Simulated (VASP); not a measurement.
# InP (P6_3mc) in VASP: a series of runs

One crystal, InP, is run at these levels: PBE+D3(BJ), PBEsol; tasks: relaxation of cell and atoms.

All numbers are computed with VASP 6.6.1; they aren't measurements. Logs are shortened: lines on timing, memory, paths and dates and some standing lists are left out, and cuts for length are marked.

## (1) The crystal as given

It takes space group P6_3mc (No. 186, hexagonal). Conventional cell: a = 4.168 Å, b = 4.168 Å, c = 6.840 Å, α = 90.00°, β = 90.00°, γ = 120.00°. In (site symmetry 3m) is surrounded by 4 P at 2.55 to 2.56 Å. P (site symmetry 3m) has 4 In at 2.55 to 2.56 Å as nearest neighbours.

Measurements of this composition are mostly on another form, of space group No. 216.

## (2) Relaxation of cell and atoms, PBE+D3(BJ)

Input file INCAR:

```
PREC     = Accurate       # precision mode
ENCUT    = 600            # plane-wave cutoff, eV
EDIFF    = 1E-7           # SCF threshold, eV
ISMEAR   = 0              # smearing method
SIGMA    = 0.02           # smearing width, eV
LREAL    = F              # projectors in reciprocal space
LASPH    = T              # aspherical terms in the spheres
NELM     = 100            # most SCF steps
ALGO     = Normal         # electronic algorithm
ISIF     = 3              # what is computed and relaxed
LWAVE    = F              # write WAVECAR
LCHARG   = F              # write CHGCAR
GGA      = PE             # functional
IVDW     = 12             # dispersion correction
IBRION   = 2              # ionic algorithm
NSW      = 90             # ionic steps
EDIFFG   = -0.005         # ionic threshold
```

Input file KPOINTS:

```
regular mesh
0
Gamma
  12 12 6
```

Input file POSCAR:

```
InP
1.0
    4.1681106500      0.0000000000      0.0000000000
   -2.0840553300      3.6096897100      0.0000000000
    0.0000000000      0.0000000000      6.8399900700
In P
2 2
Direct
    0.6666666700      0.3333333300      0.5001962500
    0.3333333300      0.6666666700      0.0001962500
    0.6666666700      0.3333333300      0.8748047500
    0.3333333300      0.6666666700      0.3748047500
```

Potentials or basis: VASP PAW PBE potentials, release 64 (In_d, P).

Command:

```console
$ cat potpaw_PBE.64/In_d/POTCAR potpaw_PBE.64/P/POTCAR > POTCAR
$ mpirun -np 1 vasp_std > vasp.out
```

OUTCAR:

```text
PREC = Accurate
   ENCUT = 600
   EDIFF = 1E-7
   ISMEAR = 0
   LREAL = F
   LASPH = T
   NELM = 100
   ISIF = 3
   GGA = PE
   IVDW = 12
   IBRION = 2
   NSW = 90
   EDIFFG = -0.005
 IVDW          = 12

 ion  position               nearest neighbor table
   1  0.667  0.333  0.500-   4 2.55   4 2.55   4 2.55   3 2.56
   2  0.333  0.667  0.000-   3 2.55   3 2.55   3 2.55   4 2.56
   3  0.667  0.333  0.875-   2 2.55   2 2.55   2 2.55   1 2.56
   4  0.333  0.667  0.375-   1 2.55   1 2.55   1 2.55   2 2.56

  LATTYP: Found a hexagonal cell.
 ALAT       =     4.1681106500
 C/A-ratio  =     1.6410289084

  Lattice vectors:

 A1 = (   4.1681106500,   0.0000000000,   0.0000000000)
 A2 = (  -2.0840553300,   3.6096897100,   0.0000000000)
 A3 = (   0.0000000000,   0.0000000000,   6.8399900700)

Analysis of symmetry for initial positions (statically):
=====================================================================
 Subroutine PRICEL returns:
 Original cell was already a primitive cell.

 Routine SETGRP: Setting up the symmetry group for a
 hexagonal supercell.

 Subroutine GETGRP returns: Found 12 space group operations
 (whereof  6 operations were pure point group operations)
 out of a pool of 24 trial point group operations.

The static configuration has the point symmetry C_3v.
 The point group associated with its full space group is C_6v.

Analysis of symmetry for dynamics (positions and initial velocities):
=====================================================================
 Subroutine PRICEL returns:
 Original cell was already a primitive cell.

 Routine SETGRP: Setting up the symmetry group for a
 hexagonal supercell.

 Subroutine GETGRP returns: Found 12 space group operations
 (whereof  6 operations were pure point group operations)
 out of a pool of 24 trial point group operations.

The dynamic configuration has the point symmetry C_3v.
 The point group associated with its full space group is C_6v.

 Subroutine INISYM returns: Found 12 space group operations
 (whereof  6 operations are pure point group operations),
 and found     1 'primitive' translations

----------------------------------------------------------------------------------------

                                     Primitive cell

  volume of cell :     102.9117

  direct lattice vectors                    reciprocal lattice vectors
     4.168110650  0.000000000  0.000000000     0.239916855  0.138516061  0.000000000
    -2.084055330  3.609689710  0.000000000     0.000000000  0.277032122  0.000000000
     0.000000000  0.000000000  6.839990070     0.000000000  0.000000000  0.146199043

  length of vectors
     4.168110650  4.168110654  6.839990070     0.277032122  0.277032122  0.146199043

  position of ions in fractional coordinates (direct lattice)
     0.666666670  0.333333330  0.500196250
     0.333333330  0.666666670  0.000196250
     0.666666670  0.333333330  0.874804750
     0.333333330  0.666666670  0.374804750

  ion indices of the primitive-cell ions
   primitive index   ion index
                 1           1
                 2           2
                 3           3
                 4           4

----------------------------------------------------------------------------------------

 KPOINTS: regular mesh

Automatic generation of k-mesh.
 Grid dimensions read from file:
 generate k-points for:   12   12    6

 Generating k-lattice:

  Cartesian coordinates                     Fractional coordinates (reciprocal lattice)
     0.019993071  0.011543005  0.000000000     0.083333333  0.000000000  0.000000000
     0.000000000  0.023086010  0.000000000     0.000000000  0.083333333  0.000000000
     0.000000000  0.000000000  0.024366507     0.000000000  0.000000000  0.166666667

  Length of vectors
     0.023086010  0.023086010  0.024366507

  Shift w.r.t. Gamma in fractional coordinates (k-lattice)
     0.000000000  0.000000000  0.000000000

 Subroutine IBZKPT returns following result:
 ===========================================

 Found     76 irreducible k-points:

 Following reciprocal coordinates:
            Coordinates               Weight
  0.000000  0.000000  0.000000      1.000000
  0.083333  0.000000  0.000000      6.000000
  0.166667 -0.000000  0.000000      6.000000
  0.250000  0.000000  0.000000      6.000000
  0.333333 -0.000000  0.000000      6.000000
  0.416667  0.000000  0.000000      6.000000
[... 16 lines left out ...]
  0.250000  0.000000  0.166667     12.000000
  0.333333 -0.000000  0.166667     12.000000
 [... further k-points ...]
   k-points           NKPTS =     76   k-points in BZ     NKDIM =     76   number of bands    NBANDS=     22
   number of dos      NEDOS =    301   number of ions     NIONS =      4
   total plane-waves  NPLWV =  72576
   dimension x,y,z NGX =    36 NGY =   36 NGZ =   56
   dimension x,y,z NGXF=    72 NGYF=   72 NGZF=  112
   ions per type =               2   2
   NGX,Y,Z   is equivalent  to a cutoff of  14.36, 14.36, 13.61 a.u.
   NGXF,Y,Z  is equivalent  to a cutoff of  28.72, 28.72, 27.22 a.u.
 SYSTEM =  unknown system
   PREC   = accura    normal or accurate (medium, high low for compatibility)
   ISTART =      0    job   : 0-new  1-cont  2-samecut
   ICHARG =      2    charge: 1-file 2-atom 10-const
   ISPIN  =      1    spin polarized calculation?
   LNONCOLLINEAR =      F non collinear calculations
   LSORBIT =      F    spin-orbit coupling
   LASPH  =      T    aspherical Exc in radial PAW
   ENCUT  =  600.0 eV  44.10 Ry    6.64 a.u.   8.32  8.32 13.66*2*pi/ulx,y,z
   NELM   =    100;   NELMIN=  2; NELMDL= -5     # of ELM steps
   EDIFF  = 0.1E-06   stopping-criterion for ELM
   LREAL  =      F    real-space projection
   EDIFFG = -.5E-02   stopping-criterion for IOM
   NSW    =     90    number of steps for IOM
   IBRION =      2    ionic relax: 0-MD 1-quasi-New 2-CG
   NFREE  =      1    steps in history (QN), initial steepest desc. (CG)
   ISIF   =      3    stress and relaxation
   ISYM   =      2    0-nonsym 1-usesym 2-fastsym
   POTIM  = 0.5000    time-step for ionic-motion
   TEBEG  =    0.0;   TEEND  =   0.0 temperature during run
   PSTRESS=    0.0 pullay stress
   NELECT =      36.0000    total number of electrons
   NUPDOWN=      -1.0000    fix difference up-down
   EMIN   =  10.00;   EMAX   =-10.00  energy-range for DOS
   EFERMI =   0.00;   METHOD = LEGACY
   ISMEAR =     0;   SIGMA  =   0.02  broadening in eV -4-tet -1-fermi 0-gaus
   EFERMI_NEDOS =   21; number of points for ismear=-14 and -15
   IALGO  =     38    algorithm
   IMIX   =      4    mixing-type and parameters
     AMIX     =   0.40;   BMIX     =  1.00
     AMIX_MAG =   1.60;   BMIX_MAG =  1.00
  volume/ion in A,a.u.               =      25.73       173.62
  Fermi-wavevector in a.u.,A,eV,Ry     =   1.153509  2.179815 18.103666  1.330582
  Thomas-Fermi vector in A             =   2.290152
   LORBIT       =      0    0 simple, 1 ext, 2 COOP (PROOUT), +10 PAW based schemes
   GGA     = PE    functional components
   LHFCALC =     F    Hartree Fock is set to
   AEXX    =    0.0000 exact exchange contribution
   IVDW    =    12    specifies the selected vdW correction
   LEPSILON=     F    determine dielectric tensor
   LRPA    =     F    only Hartree local field effects (RPA)
 conjugate gradient relaxation of ions
 non-spin polarized calculation
 Gauss-broadening in eV      SIGMA  =   0.02
  energy-cutoff  :      600.00
  volume of cell :      102.91
 maximum number of plane-waves:      3464
 NGX is ok and might be reduce to    36
   NGX = 17   NGY = 17   NGZ = 27

--------------------------------------- Ionic step        1  -------------------------------------------

 number of electron      35.9999995 magnetization

 Free energy of the ion-electron system (eV)
  ---------------------------------------------------
  ext. energy  EPLUGINS =         0.00000000
  ---------------------------------------------------
  free energy    TOTEN  =       -16.77953632 eV

  energy without entropy =      -16.77953632  energy(sigma->0) =      -16.77953632

------------------------ aborting loop because EDIFF is reached ----------------------------------------

 Edisp (eV)   -1.22245

 E8    (eV) :    -0.5429

  FORCE on cell =-STRESS in cart. coord.  units (eV):
  Direction    XX          YY          ZZ          XY          YZ          ZX
  --------------------------------------------------------------------------------------
  -------------------------------------------------------------------------------------
  Total      -0.25345    -0.25345    -0.19945     0.00000     0.00000     0.00000
  in kB      -3.94587    -3.94587    -3.10505     0.00000     0.00000     0.00000
  external pressure =       -3.67 kB  Pullay stress =        0.00 kB
[... 149 lines left out ...]
  energy  without entropy=      -18.0026882529  energy(sigma->0) =      -18.00268825

--------------------------------------- Ionic step        5  -------------------------------------------

 number of electron      35.9999992 magnetization

 Free energy of the ion-electron system (eV)
  ---------------------------------------------------
  ext. energy  EPLUGINS =         0.00000000
  ---------------------------------------------------
  free energy    TOTEN  =       -16.77248487 eV

  energy without entropy =      -16.77248487  energy(sigma->0) =      -16.77248487

 E-fermi :   5.1603     XC(G=0):  -9.2051

 val. band max:        5.0560778858   @ k =   0.0000   0.0000   0.0000
 cond. band min:       5.7405778301   @ k =   0.0000   0.0000   0.0000
 fundamental gap:      0.6844999443
 Fermi energy:         5.1603488521

 k-point     1 :       0.0000    0.0000    0.0000
  band No.  band energies     occupation
      1      -9.2558      2.00000
      2      -9.1423      2.00000
      3      -9.1360      2.00000
      4      -9.1360      2.00000
      5      -9.1146      2.00000
      6      -9.1146      2.00000
[... 574 lines left out ...]
      6      -9.0716      2.00000
[... 14 lines left out ...]
     21       9.0268      0.00000
     22       9.7303      0.00000

 [... further k-points ...]

------------------------ aborting loop because EDIFF is reached ----------------------------------------

 Edisp (eV)   -1.23021

 E8    (eV) :    -0.5464

  FORCE on cell =-STRESS in cart. coord.  units (eV):
  Direction    XX          YY          ZZ          XY          YZ          ZX
  --------------------------------------------------------------------------------------
  -------------------------------------------------------------------------------------
  Total      -0.00693    -0.00693     0.00969     0.00000     0.00000     0.00000
  in kB      -0.10849    -0.10849     0.15173     0.00000     0.00000     0.00000
  external pressure =       -0.02 kB  Pullay stress =        0.00 kB
[... 19 lines left out ...]
  FREE ENERGIE OF THE ION-ELECTRON SYSTEM (eV)
  ---------------------------------------------------
  free  energy   TOTEN  =       -18.0026965519 eV

  energy  without entropy=      -18.0026965519  energy(sigma->0) =      -18.00269655

 reached required accuracy - stopping structural energy minimisation
```

It took 4.4 min on 1 thread of Intel Xeon 6975P-C (Granite Rapids), shared host; peak memory 0.41 GiB.

Results:

```yaml
Free_energy: -18.0027 eV
Relaxed_volume: 25.58 Å³/atom
Relaxed_cell: a = 4.159 Å, b = 4.159 Å, c = 6.830 Å, α = 90.00°, β = 90.00°, γ = 120.00°
Space_group_after_relaxing_to_0.05_Å: P6_3mc (No. 186)
Energy_gained_by_relaxing: 0.2 meV/atom
Ionic_steps: 5
Pressure_after_relaxing: 0.0 GPa
Largest_force_after_relaxing: 0.004 eV/Å
Band_gap_on_the_k_mesh: 0.68 eV, direct
Dispersion_energy_per_atom: -0.308 eV
```

Forces in eV/Å, atoms in the order of the input:
```
In   0.000  0.000  0.004
In   0.000  0.000  0.004
P    0.000  0.000 -0.004
P    0.000  0.000 -0.004
```

The path:
```
step  energy change (eV)  largest force (eV/Å)  pressure (GPa)  volume (Å³)
   1              0.0000                0.0022           -0.37       102.91
   2             -0.0006                0.0088            0.18       102.04
   3             -0.0007                0.0066            0.01       102.31
   4             -0.0007                0.0066            0.00       102.32
   5             -0.0007                0.0039            0.00       102.32
```

Final structure:
```yaml
crystal:
  lattice:
    - [4.15926, 0.00000, 0.00000]
    - [-2.07963, 3.60203, 0.00000]
    - [0.00000, 0.00000, 6.82989]
  atoms:
    - { symbol: In, position: [0.66667, 0.33333, 0.50025] }
    - { symbol: In, position: [0.33333, 0.66667, 0.00025] }
    - { symbol: P, position: [0.66667, 0.33333, 0.87475] }
    - { symbol: P, position: [0.33333, 0.66667, 0.37475] }
```

Levels at points of the mesh, in eV from the valence-band top:
| k point | band 16 | band 17 | band 18 | band 19 | band 20 | band 21 |
| --- | --- | --- | --- | --- | --- | --- |
| (0.00, 0.00, 0.00) | -0.11 | 0.00 | 0.00 | 0.68 | 1.21 | 3.96 |
| (0.50, 0.00, 0.00) | -2.29 | -1.93 | -0.99 | 1.86 | 2.52 | 3.67 |
| (0.00, 0.00, 0.50) | -0.56 | -0.56 | -0.56 | 1.78 | 1.78 | 4.55 |
| (0.50, 0.00, 0.50) | -1.79 | -1.73 | -1.73 | 1.77 | 1.77 | 3.31 |

Caveat: spin-orbit coupling is left out, which moves the levels of the heavy elements. Expect the measured gap to be larger: semilocal functionals such as PBE lack the derivative discontinuity.

## (3) Relaxation of cell and atoms, PBEsol

Edit INCAR of step 2 so:

```diff
@@ -1,3 +1,3 @@
 PREC     = Accurate       # precision mode
-ENCUT    = 600            # plane-wave cutoff, eV
+ENCUT    = 300            # plane-wave cutoff, eV
 EDIFF    = 1E-7           # SCF threshold, eV
@@ -12,4 +12,3 @@
 LCHARG   = F              # write CHGCAR
-GGA      = PE             # functional
-IVDW     = 12             # dispersion correction
+GGA      = PS             # functional
 IBRION   = 2              # ionic algorithm
```

KPOINTS is that of step 2.

POSCAR is that of step 2.

Potentials or basis: VASP PAW PBE potentials, release 64 (In_d, P).

Command:

```console
$ cat potpaw_PBE.64/In_d/POTCAR potpaw_PBE.64/P/POTCAR > POTCAR
$ mpirun -np 1 vasp_std > vasp.out
```

Wall time 64 s (1 thread of Intel Xeon 6975P-C (Granite Rapids), shared host); peak memory 0.2 GiB.

The run converged. Its results:

- Free energy: -18.2936 eV
- Relaxed volume: 25.25 Å³/atom
- Relaxed cell: a = 4.142 Å, b = 4.142 Å, c = 6.798 Å, α = 90.00°, β = 90.00°, γ = 120.00°
- Space group after relaxing (to 0.05 Å): P6_3mc (No. 186)
- Energy gained by relaxing: 1.8 meV/atom
- Ionic steps: 3
- Pressure after relaxing: 0.0 GPa
- Largest force after relaxing: 0.004 eV/Å
- Band gap on the k mesh: 0.66 eV, direct

Forces in eV/Å, atoms in the order of the input:
```
In   0.000  0.000  0.004
In   0.000  0.000  0.004
P    0.000  0.000 -0.004
P    0.000  0.000 -0.004
```

Step by step:
| step | energy change (eV) | largest force (eV/Å) | pressure (GPa) | volume (Å³) |
| --- | --- | --- | --- | --- |
| 1 | 0.0000 | 0.0046 | -1.21 | 102.91 |
| 2 | -0.0055 | 0.0086 | 0.65 | 100.05 |
| 3 | -0.0073 | 0.0039 | 0.00 | 101.00 |

Final structure:
```cif
data_structure
_symmetry_space_group_name_H-M 'P 1'
_symmetry_Int_Tables_number 1
_cell_length_a 4.1418
_cell_length_b 4.1418
_cell_length_c 6.7982
_cell_angle_alpha 90.000
_cell_angle_beta 90.000
_cell_angle_gamma 120.000
_cell_volume 101.00
loop_
_atom_site_label
_atom_site_type_symbol
_atom_site_fract_x
_atom_site_fract_y
_atom_site_fract_z
_atom_site_occupancy
In1 In 0.66667 0.33333 0.50017 1
In2 In 0.33333 0.66667 0.00017 1
P1 P 0.66667 0.33333 0.87483 1
P2 P 0.33333 0.66667 0.37483 1
```

Levels at points of the mesh, in eV from the valence-band top:
```tsv
k point	band 16	band 17	band 18	band 19	band 20	band 21
(0.00, 0.00, 0.00)	-0.11	0.00	0.00	0.66	1.13	3.88
(0.50, 0.00, 0.00)	-2.37	-2.01	-1.02	1.74	2.47	3.58
(0.00, 0.00, 0.50)	-0.58	-0.58	-0.58	1.72	1.72	4.48
(0.50, 0.00, 0.50)	-1.85	-1.79	-1.79	1.67	1.67	3.20
```

Caveat: the cutoff is under 1.25 times the usual one of these potentials, so pressure, stress and relaxed cells hold a basis-set (Pulay) error; the PAW data sets were made with another functional, which shifts forces and pressure a little; spin-orbit coupling is left out, which moves the levels of the heavy elements.

(Part 1 of 2 ends here.)
